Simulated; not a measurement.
**Na2Te: element swaps in one structure**

The structure type of Na2Te is kept and its elements are changed: Na → K, Te → Se; Na → Cu. Wanted are volume, gap and formation energy of each.

The COD entry's cell or inner coordinates are ideal or old and differ from later refinements, so a difference from it is no clean test against experiment.

Computed with an electronic-structure code (DFT r2SCAN, scalar-relativistic, plane waves, PAW, unless a step's input says otherwise).

1 further run of the same task is left out (set aside as unsound or not needed). Runs told in other sessions of the task aren't counted.

## Step 1: The system as given

It takes space group Fm-3m (No. 225, cubic). The conventional cell has a = 7.279 Å, b = 7.279 Å, c = 7.279 Å, α = 90.00°, β = 90.00°, γ = 90.00°. Na (site symmetry -43m) is surrounded by 4 Te at 3.15 Å. Around Te (site symmetry m-3m) lie 8 Na at 3.15 Å.

As a file:

```cif
data_structure
_symmetry_space_group_name_H-M 'P 1'
_symmetry_Int_Tables_number 1
_cell_length_a 5.1467
_cell_length_b 5.1467
_cell_length_c 5.1467
_cell_angle_alpha 60.000
_cell_angle_beta 60.000
_cell_angle_gamma 60.000
_cell_volume 96.40
loop_
_atom_site_label
_atom_site_type_symbol
_atom_site_fract_x
_atom_site_fract_y
_atom_site_fract_z
_atom_site_occupancy
Na1 Na 0.25000 0.25000 0.25000 1
Na2 Na 0.75000 0.75000 0.75000 1
Te1 Te 0.00000 0.00000 0.00000 1
```

It is the result of an earlier relaxation at this level (volume 32.13 Å³/atom; gap on the mesh: 2.67 eV).

## Step 2: Na → K, Te → Se: the starting cell

The start of K2Se: fractional positions of relaxed Na2Te, cell scaled by 1.081, a guess from tabulated radii.

## Step 3: Quick check of gap, pressure and forces (K2Se)

Input file input.yaml:

```yaml
crystal:
  lattice:
    - [0.0, 3.9354597047, 3.9354597047]
    - [3.9354597047, 0.0, 3.9354597047]
    - [3.9354597047, 3.9354597047, 0.0]
  atoms:
    - { symbol: K, position: [0.25, 0.25, 0.25] }
    - { symbol: K, position: [0.75, 0.75, 0.75] }
    - { symbol: Se, position: [0.0, 0.0, 0.0] }
basis:
  ecutwfc: 500
kpoints:
  mp_grid: { grid: [4, 4, 4] }
hamiltonian:
  xc: r2scan
scf:
  occupations: { method: gaussian, width: 0.1 }
output:
  forces: true
  stress: true
  eigenvalues: true
```

Launch:

```sh
$ dft run input.yaml --threads 1 --pin off --max-ram 2560MiB --backend cpu --events-out ev --progress --plain --runs-dir out
```

Log, cut to the lines that bear on the results:

```text
Warning: RAYON_NUM_THREADS=1 ignored (pool sized by the plan → 1); use --threads N
[...]
Pseudopotentials: kind: paw
Pseudopotential: K, paw, valence charge 9, recommended cutoff 500 eV (meta_gga), K.paw
Pseudopotential: Se, paw, valence charge 16, recommended cutoff 500 eV (meta_gga), Se.paw
Functional definition: r2SCAN
[...]
Crystal: 3 atoms, lattice volume = 121.904 Å³
Basis set: ecut = 500 eV, 3119 PW (Γ), exchange–correlation on 180×180×180 points (64 copies of the dense FFT grid, shifted against one another)
Bands: 21, of which v1, the nominal top of the filled ones, is band 17 counted from 1 (16 counted from 0)
Symmetry: 48 space group operations
[...]
SCF iter   6: F=-8566.950966 eV  HF=-8566.950966 eV  |F-HF|=3.11e-9  |Δ(HF+E_count)|=   3.78e-7  Δρ=1.72e-6  dr2=3.23e-9  dr2_τ=8.23e-10  ethr=2.94e-10  ⟨swp⟩=6.1  Hψ=734  notcnv=0
[...]
SCF converged after 6 iterations
Free energy (F): -8566.950966 eV
[...]
E sigma→0 (E₀):  -8566.950966 eV
Fermi energy:    3.289373 eV
[...]
--- Forces (eV/Å), atoms counted from 1 ---
  atom   1  K      0.00000000    -0.00000000    -0.00000000
  atom   2  K     -0.00000000    -0.00000000     0.00000000
  atom   3  Se    -0.00000000     0.00000000     0.00000000
[...]
--- Stress (GPa, compression-positive) ---
       -1.088309       0.000000       0.000000
       -0.000000      -1.088309      -0.000000
       -0.000000       0.000000      -1.088309
  P = ⅓ Tr σ = -1.0883 GPa (-10.883 kbar)
--- Band table (eV; the first three rows and the last of 8) ---
[... band rows left out ...]
[...]
```

Wall time 4.2 s (1 thread of Arm Neoverse V2, shared host); peak memory 0.7 GiB.

Read-out: pressure -1.1 GPa, largest force 0.00 eV/Å, gap on this mesh 2.39 eV. The gap decides the next run's mesh: 6×6×6 points and a smearing of 0.02 eV.

## Step 4: The relaxation (K2Se)

input.yaml: that of step 3 with these lines changed.

```diff
@@ -12,3 +12,3 @@
 kpoints:
-  mp_grid: { grid: [4, 4, 4] }
+  mp_grid: { grid: [6, 6, 6] }
 hamiltonian:
@@ -16,3 +16,3 @@
 scf:
-  occupations: { method: gaussian, width: 0.1 }
+  occupations: { method: gaussian, width: 0.02 }
 output:
@@ -21 +21,6 @@
   eigenvalues: true
+relax:
+  adjacent_minimum: "off"
+  f_tol: 0.01
+  max_steps: 60
+  cell: { stress_tol: 0.1 }
```

Launch:

```sh
$ dft run input.yaml --threads 1 --pin off --max-ram 2560MiB --backend cpu --events-out ev --progress --plain --runs-dir out
```

Log:

```text
Warning: RAYON_NUM_THREADS=1 ignored (pool sized by the plan → 1); use --threads N
Engine: dft, aarch64-unknown-linux-gnu
[... 4 set-up lines as earlier in the session ...]
  parameter k0 = 0.174
  parameter k1 = 0.065
  parameter a1 = 4.9479
  exchange = r2scan_x(k0 = k0, k1 = k1, a1 = a1)
  correlation = r2scan_c
Crystal: 3 atoms, lattice volume = 121.904 Å³
Basis set: ecut = 500 eV, 3119 PW (Γ), exchange–correlation on 180×180×180 points (64 copies of the dense FFT grid, shifted against one another)
Bands: 21, of which v1, the nominal top of the filled ones, is band 17 counted from 1 (16 counted from 0)
[... 1 set-up line as earlier in the session ...]
Space group: Fm-3m (ITA 225), of the structure as read, at distance tolerance 5.0e-5 Å
k-points: 16 of 216
Non-local potential: K, projectors of the file, l = 0: 3, l = 1: 2, l = 2: 2
Non-local potential: Se, projectors of the file, l = 0: 2, l = 1: 2, l = 2: 3, l = 3: 1
PAW form: soft (Blöchl's): semilocal exchange-correlation on the pseudo side does not see the compensation charge
PAW frozen core: K, regenerated for the run's functional (the file was generated under x = pbe(κ = 0.804, μ = 0.2195149727645171), c = pbe(β = 0.06672455060314922))
PAW frozen core: Se, regenerated for the run's functional (the file was generated under x = pbe(κ = 0.804, μ = 0.2195149727645171), c = pbe(β = 0.06672455060314922))
PAW one-centre angular grid: K, 302 points (default); XC on 160 Gauss nodes
PAW one-centre angular grid: Se, 590 points (default); XC on 160 Gauss nodes
Initial density: superposition of atomic densities (neutral atoms: chi_scale 0, normalization atom), corrected by the library's trained network
Initial wavefunctions: pseudopotential atomic-orbital guess
Functional: x = r2scan, c = r2scan; τ floored in thin density (d = 2e-4 eV/Å³)
SCF iter   1: F=—  HF=-8566.937460 eV  |F-HF|=—  |Δ(HF+E_count)|=         —  Δρ=3.54e-3  dr2=2.51e-2  dr2_τ=4.35e-3  ethr=1.77e-3  ⟨swp⟩=6.8  Hψ=1844  notcnv=0
preconditioner: auto → none  [insulator: Δε(μ)=2.536 eV  Ē_g=14.607 eV  σ=0.020 eV  W_gap=1.00  n_scr=14 (ndim 8)  ℏωp=15.0 eV  f_vac=0.207  D(μ)=0.00/eV (n_scr^D=0)  ε∞_Penn≈2.1]
SCF iter   2: F=—  HF=-8566.951352 eV  |F-HF|=—  |Δ(HF+E_count)|=   1.39e-2  Δρ=1.61e-3  dr2=2.66e-3  dr2_τ=4.45e-4  ethr=7.37e-5  ⟨swp⟩=3.0  Hψ=862  notcnv=0
SCF iter   3: F=—  HF=-8566.951073 eV  |F-HF|=—  |Δ(HF+E_count)|=   2.78e-4  Δρ=7.58e-4  dr2=3.02e-4  dr2_τ=1.95e-5  ethr=7.83e-6  ⟨swp⟩=2.3  Hψ=489  notcnv=0
SCF iter   4: F=—  HF=-8566.951246 eV  |F-HF|=—  |Δ(HF+E_count)|=   1.73e-4  Δρ=1.30e-4  dr2=9.16e-6  dr2_τ=3.00e-6  ethr=8.89e-7  ⟨swp⟩=3.0  Hψ=532  notcnv=0
SCF iter   5: F=—  HF=-8566.951306 eV  |F-HF|=—  |Δ(HF+E_count)|=   5.97e-5  Δρ=1.42e-5  dr2=1.84e-7  dr2_τ=2.28e-8  ethr=2.70e-8  ⟨swp⟩=2.0  Hψ=496  notcnv=0
SCF iter   6: F=-8566.951306 eV  HF=-8566.951306 eV  |F-HF|=3.35e-9  |Δ(HF+E_count)|=   3.60e-7  Δρ=1.68e-6  dr2=3.03e-9  dr2_τ=5.86e-10  ethr=2.94e-10  ⟨swp⟩=5.7  Hψ=1437  notcnv=0
SCF 1 converged in 6 iterations: F = -8566.951306 eV  dr2 = 3.03e-9
relax step   1: F+E_penalty+E_count = -8566.95130628 eV  Δ(F+E_penalty+E_count) = +0.000e0 eV  max|allowed force component| = 1.079e-17 eV/Å  Δτ_max = 0.0000 Å  P = -1.088 GPa  Ω = 121.904 Å³  (6 SCF iters, dr2 threshold 1.00e-7 eV, accepted)
Crystal: 3 atoms, lattice volume = 117.855 Å³
Basis set: ecut = 500 eV, 2975 PW (Γ), exchange–correlation on 180×180×180 points (64 copies of the dense FFT grid, shifted against one another)
Initial density: handed on by an earlier stage of this run
Initial wavefunctions: those handed on with the density
iter 1 solved again at ethr=2.82e-6 eV; its pass at ethr=3.10e-3 eV (dr2=9.59e-4 eV) is discarded
SCF iter   1: F=—  HF=-8566.955086 eV  |F-HF|=—  |Δ(HF+E_count)|=         —  Δρ=7.19e-4  dr2=9.61e-4  dr2_τ=1.21e-2  ethr=2.82e-6  ⟨swp⟩=1.7  Hψ=1920  notcnv=0
preconditioner: auto → none  [insulator: Δε(μ)=2.456 eV  Ē_g=14.650 eV  σ=0.020 eV  W_gap=1.00  n_scr=14 (ndim 8)  ℏωp=15.3 eV  f_vac=0.204  D(μ)=0.00/eV (n_scr^D=0)  ε∞_Penn≈2.1]
SCF iter   2: F=—  HF=-8566.973297 eV  |F-HF|=—  |Δ(HF+E_count)|=   1.82e-2  Δρ=3.79e-4  dr2=2.46e-4  dr2_τ=6.47e-6  ethr=2.82e-6  ⟨swp⟩=3.0  Hψ=635  notcnv=0
SCF iter   3: F=—  HF=-8566.973387 eV  |F-HF|=—  |Δ(HF+E_count)|=   9.03e-5  Δρ=2.64e-4  dr2=1.74e-4  dr2_τ=5.36e-6  ethr=7.22e-7  ⟨swp⟩=2.0  Hψ=560  notcnv=0
SCF iter   4: F=—  HF=-8566.973370 eV  |F-HF|=—  |Δ(HF+E_count)|=   1.67e-5  Δρ=5.57e-5  dr2=5.24e-6  dr2_τ=2.96e-7  ethr=5.12e-7  ⟨swp⟩=2.0  Hψ=400  notcnv=0
SCF iter   5: F=—  HF=-8566.973369 eV  |F-HF|=—  |Δ(HF+E_count)|=   1.05e-6  Δρ=5.51e-5  dr2=7.11e-6  dr2_τ=2.31e-7  ethr=1.54e-8  ⟨swp⟩=2.0  Hψ=608  notcnv=0
SCF iter   6: F=—  HF=-8566.973369 eV  |F-HF|=—  |Δ(HF+E_count)|=   6.80e-7  Δρ=2.91e-5  dr2=1.95e-6  dr2_τ=4.11e-8  ethr=1.54e-8  ⟨swp⟩=2.0  Hψ=383  notcnv=0
SCF iter   7: F=-8566.973368 eV  HF=-8566.973368 eV  |F-HF|=9.73e-8  |Δ(HF+E_count)|=   3.61e-7  Δρ=7.86e-6  dr2=1.43e-7  dr2_τ=3.40e-9  ethr=8.82e-10  ⟨swp⟩=3.1  Hψ=1118  notcnv=0
SCF 2 converged in 7 iterations: F = -8566.973368 eV  dr2 = 1.43e-7
relax step   2: F+E_penalty+E_count = -8566.97336830 eV  Δ(F+E_penalty+E_count) = -2.206e-2 eV  max|allowed force component| = 5.204e-17 eV/Å  Δτ_max = 0.0000 Å  P = -0.628 GPa  Ω = 117.855 Å³  energy of the carried Pulay correction = +1.955e-4 eV  (7 SCF iters, dr2 threshold 3.00e-7 eV, accepted)
Crystal: 3 atoms, lattice volume = 112.752 Å³
Basis set: ecut = 500 eV, 2837 PW (Γ), exchange–correlation on 180×180×180 points (64 copies of the dense FFT grid, shifted against one another)
iter 1 solved again at ethr=4.28e-6 eV; its pass at ethr=3.10e-3 eV (dr2=1.46e-3 eV) is discarded
SCF iter   1: F=—  HF=-8566.956964 eV  |F-HF|=—  |Δ(HF+E_count)|=         —  Δρ=9.20e-4  dr2=1.46e-3  dr2_τ=2.09e-2  ethr=4.28e-6  ⟨swp⟩=1.8  Hψ=1940  notcnv=0
preconditioner: auto → none  [insulator: Δε(μ)=2.552 eV  Ē_g=14.712 eV  σ=0.020 eV  W_gap=1.00  n_scr=14 (ndim 8)  ℏωp=15.6 eV  f_vac=0.194  D(μ)=0.00/eV (n_scr^D=0)  ε∞_Penn≈2.1]
SCF iter   2: F=—  HF=-8566.982488 eV  |F-HF|=—  |Δ(HF+E_count)|=   2.55e-2  Δρ=5.12e-4  dr2=4.01e-4  dr2_τ=1.22e-5  ethr=4.28e-6  ⟨swp⟩=3.0  Hψ=650  notcnv=0
SCF iter   3: F=—  HF=-8566.982554 eV  |F-HF|=—  |Δ(HF+E_count)|=   6.56e-5  Δρ=3.72e-4  dr2=3.29e-4  dr2_τ=1.02e-5  ethr=1.18e-6  ⟨swp⟩=2.1  Hψ=576  notcnv=0
SCF iter   4: F=—  HF=-8566.982524 eV  |F-HF|=—  |Δ(HF+E_count)|=   3.01e-5  Δρ=1.29e-4  dr2=3.39e-5  dr2_τ=6.00e-7  ethr=9.68e-7  ⟨swp⟩=2.0  Hψ=409  notcnv=0
SCF iter   5: F=—  HF=-8566.982572 eV  |F-HF|=—  |Δ(HF+E_count)|=   4.81e-5  Δρ=8.31e-5  dr2=1.46e-5  dr2_τ=5.07e-7  ethr=9.97e-8  ⟨swp⟩=2.5  Hψ=612  notcnv=0
SCF iter   6: F=—  HF=-8566.982570 eV  |F-HF|=—  |Δ(HF+E_count)|=   2.21e-6  Δρ=3.75e-5  dr2=2.93e-6  dr2_τ=9.69e-8  ethr=4.30e-8  ⟨swp⟩=2.0  Hψ=387  notcnv=0
SCF iter   7: F=-8566.982569 eV  HF=-8566.982569 eV  |F-HF|=2.24e-8  |Δ(HF+E_count)|=   2.38e-7  Δρ=4.27e-6  dr2=3.95e-8  dr2_τ=1.38e-9  ethr=8.82e-10  ⟨swp⟩=3.7  Hψ=1436  notcnv=0
SCF 3 converged in 7 iterations: F = -8566.982569 eV  dr2 = 3.95e-8
relax step   3: F+E_penalty+E_count = -8566.98256926 eV  Δ(F+E_penalty+E_count) = -9.201e-3 eV  max|allowed force component| = 6.322e-17 eV/Å  Δτ_max = 0.0000 Å  P = +0.095 GPa  Ω = 112.752 Å³  energy of the carried Pulay correction = +4.515e-4 eV  (7 SCF iters, dr2 threshold 3.00e-7 eV, accepted)
Basis set: ecut = 500 eV, 2837 PW (Γ), exchange–correlation on 160×160×160 points (64 copies of the dense FFT grid, shifted against one another)
Initial wavefunctions: pseudopotential atomic-orbital guess (no wavefunctions were taken with the density)
iter 1 solved again at ethr=4.36e-9 eV; its pass at ethr=3.10e-3 eV (dr2=1.48e-6 eV) is discarded
SCF iter   1: F=—  HF=-8566.982187 eV  |F-HF|=—  |Δ(HF+E_count)|=         —  Δρ=7.14e-5  dr2=5.49e-7  dr2_τ=2.68e-6  ethr=4.36e-9  ⟨swp⟩=4.0  Hψ=2778  notcnv=0
preconditioner: auto → none  [insulator: Δε(μ)=2.555 eV  Ē_g=14.658 eV  σ=0.020 eV  W_gap=1.00  n_scr=14 (ndim 8)  ℏωp=15.6 eV  f_vac=0.197  D(μ)=0.00/eV (n_scr^D=0)  ε∞_Penn≈2.1]
SCF iter   2: F=—  HF=-8566.982188 eV  |F-HF|=—  |Δ(HF+E_count)|=   9.76e-7  Δρ=3.61e-5  dr2=1.31e-7  dr2_τ=1.50e-7  ethr=1.62e-9  ⟨swp⟩=3.0  Hψ=528  notcnv=0
SCF iter   3: F=—  HF=-8566.982189 eV  |F-HF|=—  |Δ(HF+E_count)|=   3.60e-7  Δρ=5.42e-6  dr2=2.59e-8  dr2_τ=3.80e-9  ethr=3.86e-10  ⟨swp⟩=2.0  Hψ=528  notcnv=0
SCF iter   4: F=-8566.982189 eV  HF=-8566.982189 eV  |F-HF|=1.53e-10  |Δ(HF+E_count)|=   3.89e-9  Δρ=4.80e-7  dr2=4.89e-11  dr2_τ=7.22e-11  ethr=1.00e-12  ⟨swp⟩=4.2  Hψ=1436  notcnv=0
SCF 4 converged in 4 iterations: F = -8566.982189 eV  dr2 = 4.89e-11
relax step   4: F+E_penalty+E_count = -8566.98218855 eV  Δ(F+E_penalty+E_count) = +3.807e-4 eV  max|allowed force component| = 6.823e-17 eV/Å  Δτ_max = 0.0000 Å  P = +0.093 GPa  Ω = 112.752 Å³  stress off target by 9.27e-2 GPa  SCF on the basis re-selected at this cell (its energy is not comparable with the rows above)  (4 SCF iters)
basis re-selected at this cell: Δ(F+E_penalty+E_count) = +3.807e-4 eV, ΔP = -0.002 GPa vs the last step (what re-selecting the basis moved, of the pressure what is left beyond the Pulay correction that the steps carried, after the strain that the cell walked since its last selection, with what the two solves' SCF thresholds leave and, on support functions, any second-order correction that the steps lacked; it is no measure of the basis error at this ecutwfc). The dense FFT grid was sized anew with the basis: this SCF ran on 40×40×40 points, the steps before it on 45×45×45, so part of this shift can come from that change (see relax.cell in the input reference). This SCF's stress stands 9.27e-2 GPa from its target on what of the cell is left free (relax.cell.stress_tol is 1.00e-1 GPa) and its largest allowed force component is 6.82e-17 eV/Å (relax.f_tol is 1.00e-2 eV/Å): within both
SCF converged after 4 iterations
Free energy (F): -8566.982189 eV
Harris-Foulkes:  -8566.982189 eV  (|F-HF|=1.53e-10)
Internal energy: -8566.982189 eV  (E = F + TS)
E sigma→0 (E₀):  -8566.982189 eV
Fermi energy:    3.848768 eV
--- Per-component energies (eV) ---
  E_band       = -670.349622
  E_kinetic    = 628.144689
  E_local      = -4279.235689  (includes V_loc(G=0)·N_el)
  E_nonlocal   = -570.392679
  E_hartree    = 1923.393382
  E_xc         = -367.235014
  E_vxc        = -479.814817  (∫ρ·V_xc dr)
  E_paw        = -3500.826131  (= ΣΔE_a)
  E_vpaw       = 156.543473  (= ΣTr[D̂ρ^β])
  E_aug_tail   = -0.000212  (compensation charges beyond the density's cutoff)
  E_vtau       = 27.618891  (kinetic-family band-sum trace: ∫τ·v_τ [+ j·A + Jᵃ·Aᵃ] dr)
  E_ewald      = -2398.673393
  E_core_change = -2.157140  (= ΣΔE_core)
  E_smearing   = -0.000000  (= −TS)
  E_closure    = -0.000000  (closes the sum)
  Σ components = -8566.982189   (vs F -8566.982189, Δ=0.00e0)
--- Forces (eV/Å), atoms counted from 1 ---
  atom   1  K      0.00000000     0.00000000     0.00000000
  atom   2  K     -0.00000000    -0.00000000    -0.00000000
  atom   3  Se    -0.00000000     0.00000000     0.00000000
  max |Σ_I F_I| component: 1.62e-17 eV/Å
--- Stress (GPa, compression-positive) ---
        0.092735       0.000000       0.000000
        0.000000       0.092735       0.000000
       -0.000000       0.000000       0.092735
  P = ⅓ Tr σ = 0.0927 GPa (0.927 kbar)
--- Band table (eV; the first three rows and the last of 16) ---
  k-point 0: bands = ["-42.9375", "-42.9375", "-42.9375", "-42.9356", "-42.9356", "-27.9372", "-27.8834", "-10.7386", "-10.7386", "-10.7386", "-10.5627", "-10.5627", "-10.5627", "-7.8029", "2.4347", "2.4347", "2.4347", "5.1260", "8.3887", "8.3887", "10.4316"]
  k-point 1: bands = ["-42.9375", "-42.9375", "-42.9375", "-42.9356", "-42.9356", "-27.9334", "-27.8868", "-10.7348", "-10.7283", "-10.7283", "-10.5970", "-10.5759", "-10.5759", "-7.7573", "2.2435", "2.4607", "2.4607", "5.6709", "8.3907", "8.3907", "9.7802"]
  k-point 2: bands = ["-42.9375", "-42.9375", "-42.9375", "-42.9356", "-42.9356", "-27.9232", "-27.8963", "-10.7358", "-10.6991", "-10.6991", "-10.6532", "-10.6107", "-10.6107", "-7.6709", "2.0069", "2.5127", "2.5127", "6.6930", "8.4702", "8.4702", "8.6520"]
  k-point 15: bands = ["-42.9375", "-42.9375", "-42.9375", "-42.9356", "-42.9356", "-27.9138", "-27.9049", "-10.8961", "-10.7987", "-10.7242", "-10.5990", "-10.5292", "-10.5176", "-7.5857", "2.0179", "2.3788", "2.5551", "6.3427", "8.3983", "9.0752", "9.5530"]
--- Relaxed structure (3 steps of the walk, 3 accepted, 1 SCFs on fresh bases) ---
  F+E_penalty+E_count = -8566.98218855 eV   max|allowed force component| = 6.823e-17 eV/Å   (the final SCF, on the basis selected at the relaxed cell)
  cell:  # Å, volume = 112.7525 Å³
    - [2.993531069326159e-34, 3.834411420538893, 3.834411420538893]
    - [3.834411420538893, 2.7387624676813793e-34, 3.834411420538893]
    - [3.834411420538893, 3.834411420538893, 2.2929174148030154e-34]
  atoms:
    - { symbol: K, position: [0.24999999999999997, 0.24999999999999997, 0.24999999999999997] }
    - { symbol: K, position: [0.75, 0.75, 0.75] }
    - { symbol: Se, position: [1.9133345700430655e-34, -1.8453653135584096e-34, -2.124039265145499e-34] }
```

It took 23 s on 1 thread of Arm Neoverse V2, shared host; peak memory 0.76 GiB.

Relaxation path:

```csv
step,E - E(step 1) (eV/cell),largest force component (eV/Å),pressure (GPa),volume (Å³)
1,0.0000,0.0000,-1.09,121.90
2,-0.0221,0.0000,-0.63,117.86
3,-0.0313,0.0000,0.10,112.75
4,-0.0309,0.0000,0.09,112.75
```

Step 1 is the start. Step 4 repeats the geometry before it on a plane-wave basis chosen anew for that cell, so its energy need not be comparable with the rows above.

Lengths and angles in the start's conventional setting:

|  | before | after | change |
| --- | --- | --- | --- |
| a (Å) | 7.871 | 7.669 | -2.6 % |
| b (Å) | 7.871 | 7.669 | -2.6 % |
| c (Å) | 7.871 | 7.669 | -2.6 % |
| volume (Å³/atom) | 40.63 | 37.58 | -7.5 % |
| shortest distance (Å) | 3.408 | 3.321 | -2.6 % |
| space group (0.01 Å) | Fm-3m | Fm-3m | same |

Forces and stress were held to the start's 48 operations: a distortion of lower symmetry was not tested.

## Step 5: The gap over the whole zone (K2Se)

Input file input.yaml:

```yaml
crystal:
  lattice:
    - [0.0, 3.8344114205, 3.8344114205]
    - [3.8344114205, 0.0, 3.8344114205]
    - [3.8344114205, 3.8344114205, 0.0]
  atoms:
    - { symbol: K, position: [0.25, 0.25, 0.25] }
    - { symbol: K, position: [0.75, 0.75, 0.75] }
    - { symbol: Se, position: [0.0, 0.0, 0.0] }
basis:
  ecutwfc: 500
kpoints:
  mp_grid: { grid: [6, 6, 6] }
  band_path: { path: [VBM, CBM], npoints: 2 }
hamiltonian:
  xc: r2scan
scf:
  occupations: { method: gaussian, width: 0.02 }
output:
  forces: true
  stress: true
  eigenvalues: true
checkpoint:
  read: start.run
  write: ck
  compress: false
  write_wavefunctions: false
  write_every: 100000
```

Launch:

```sh
$ dft run input.yaml --threads 1 --pin off --max-ram 2560MiB --backend cpu --events-out ev --progress --plain --runs-dir out
```

Log:

```text
[... 43 lines left out ...]
SCF converged after 2 iterations
Free energy (F): -8566.982189 eV
Harris-Foulkes:  -8566.982189 eV  (|F-HF|=3.64e-11)
Internal energy: -8566.982189 eV  (E = F + TS)
E sigma→0 (E₀):  -8566.982189 eV
Fermi energy:    3.848766 eV
--- Per-component energies (eV) ---
  E_band       = -670.349663
  E_kinetic    = 628.144681
  E_local      = -4279.235777  (includes V_loc(G=0)·N_el)
  E_nonlocal   = -570.392728
  E_hartree    = 1923.393479
  E_xc         = -367.235020
  E_vxc        = -479.814826  (∫ρ·V_xc dr)
  E_paw        = -3500.826078  (= ΣΔE_a)
  E_vpaw       = 156.543474  (= ΣTr[D̂ρ^β])
  E_aug_tail   = -0.000212  (compensation charges beyond the density's cutoff)
  E_vtau       = 27.618892  (kinetic-family band-sum trace: ∫τ·v_τ [+ j·A + Jᵃ·Aᵃ] dr)
  E_ewald      = -2398.673393
  E_core_change = -2.157140  (= ΣΔE_core)
  E_smearing   = -0.000000  (= −TS)
  E_closure    = 0.000000  (closes the sum)
  Σ components = -8566.982189   (vs F -8566.982189, Δ=0.00e0)
--- Forces (eV/Å), atoms counted from 1 ---
  atom   1  K      0.00000000    -0.00000000     0.00000000
  atom   2  K      0.00000000     0.00000000    -0.00000000
  atom   3  Se    -0.00000000    -0.00000000    -0.00000000
  max |Σ_I F_I| component: 2.31e-18 eV/Å
--- Stress (GPa, compression-positive) ---
        0.092731      -0.000000      -0.000000
        0.000000       0.092731      -0.000000
        0.000000      -0.000000       0.092731
  P = ⅓ Tr σ = 0.0927 GPa (0.927 kbar)
--- Band table (eV; the first three rows and the last of 16) ---
  k-point 0: bands = ["-42.9375", "-42.9375", "-42.9375", "-42.9356", "-42.9356", "-27.9372", "-27.8834", "-10.7386", "-10.7386", "-10.7386", "-10.5627", "-10.5627", "-10.5627", "-7.8029", "2.4347", "2.4347", "2.4347", "5.1260", "8.3887", "8.3887", "10.4316"]
  k-point 1: bands = ["-42.9375", "-42.9375", "-42.9375", "-42.9356", "-42.9356", "-27.9334", "-27.8868", "-10.7348", "-10.7283", "-10.7283", "-10.5970", "-10.5759", "-10.5759", "-7.7573", "2.2435", "2.4607", "2.4607", "5.6709", "8.3907", "8.3907", "9.7802"]
  k-point 2: bands = ["-42.9375", "-42.9375", "-42.9375", "-42.9356", "-42.9356", "-27.9232", "-27.8963", "-10.7358", "-10.6991", "-10.6991", "-10.6532", "-10.6107", "-10.6107", "-7.6709", "2.0069", "2.5127", "2.5127", "6.6930", "8.4702", "8.4702", "8.6520"]
  k-point 15: bands = ["-42.9375", "-42.9375", "-42.9375", "-42.9356", "-42.9356", "-27.9138", "-27.9049", "-10.8961", "-10.7987", "-10.7242", "-10.5990", "-10.5292", "-10.5176", "-7.5857", "2.0179", "2.3788", "2.5551", "6.3427", "8.3983", "9.0752", "9.5530"]
```

Wall time 13 s (1 thread of Arm Neoverse V2, shared host); peak memory 0.61 GiB.

start.run is the saved state of the run that this one goes on from.

The edges found: valence top at (0.000, 0.500, 0.500), conduction bottom at (0.000, 0.000, 0.000), gap 2.555 eV.

## Step 6: The substitution Na → Cu

The start of Cu2Te: fractional positions of relaxed Na2Te, cell scaled by 0.899, a guess from tabulated radii.

(Continued in part 2 of 3.)
